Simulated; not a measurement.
## KRb₂InF₆: competing structures

Theory: DFT PBE, scalar-relativistic, plane waves, PAW. All cells share a 420 eV cutoff and Γ-centred k meshes spaced at most 0.3 Å⁻¹ (0.19 for metals, 2π included).

Temperature and zero-point effects are left out. Larger cells and other orderings weren't all tried, so the list isn't exhaustive. No run is spin-polarised.

```json
{"#": "1", "started from": "database cell", "space group": "I4/m (No. 87)", "atoms": "10", "V (Å³/atom)": "19.8", "ΔE (meV/atom)": "0", "gap on mesh (eV)": "5.34"}
{"#": "2", "started from": "database cell", "space group": "Fm-3m (No. 225)", "atoms": "10", "V (Å³/atom)": "20.1", "ΔE (meV/atom)": "13", "gap on mesh (eV)": "5.33"}
```

The lowest structure: Space group I4/m (No. 87), tetragonal, a = 6.491 Å, c = 9.403 Å. Around K lie 6 F at 2.59–2.62 Å; around Rb lie 4 F at 2.93 Å and 4 F at 3.25 Å (next F at 3.71 Å); In has 6 F at 2.11 Å; around F on Wyckoff site h (4 atoms of the primitive cell) lie 1 In at 2.11 Å; around F on Wyckoff site e (2 atoms of the primitive cell) lie 1 In at 2.11 Å. Its energy against the elements is -2.732 eV/atom. Energies over the elements count from the lowest elemental structures computed at the same level (F₂ as a molecule), with no empirical corrections.

Space group I4/m (No. 87). a = 6.491 Å, b = 6.491 Å, c = 9.403 Å, α = 90.00°, β = 90.00°, γ = 90.00°
| atom | site | symmetry | x | y | z |
| --- | --- | --- | --- | --- | --- |
| K | 2b | 4/m.. | 0.5000 | 0.5000 | 0.0000 |
| Rb | 4d | -4.. | 0.0000 | 0.5000 | 0.2500 |
| In | 2a | 4/m.. | 0.0000 | 0.0000 | 0.0000 |
| F | 8h | m.. | 0.8404 | 0.2834 | 0.0000 |
| F | 4e | 4.. | 0.0000 | 0.0000 | 0.2248 |

The second: Space group Fm-3m (No. 225), cubic, a = 9.302 Å. K has 6 F at 2.55 Å; around Rb lie 12 F at 3.30 Å; In is coordinated by 6 F at 2.10 Å; F is coordinated by 1 In at 2.10 Å.

Time and hardware: 10 of the runs behind this needed 3.8 s to 2.2 min of wall time each (median 28 s), on 1 to 2 threads of AMD EPYC 7R43 (Zen 3) or Arm Neoverse V2 (where recorded). Of these: PBE relaxation (2 atoms), 25 s on one thread; PBE cell relaxation (5 runs), 9.1 s to 2.2 min each on 1 to 2 threads. Launch command of the longest: `dft run input.yaml --threads 1 --pin off --max-ram 2560MiB --backend cpu --events-out ev --progress --plain --runs-dir out`. Each time covers all that its run computed. Some hosts were shared, so the times are rough. The program was a development build.
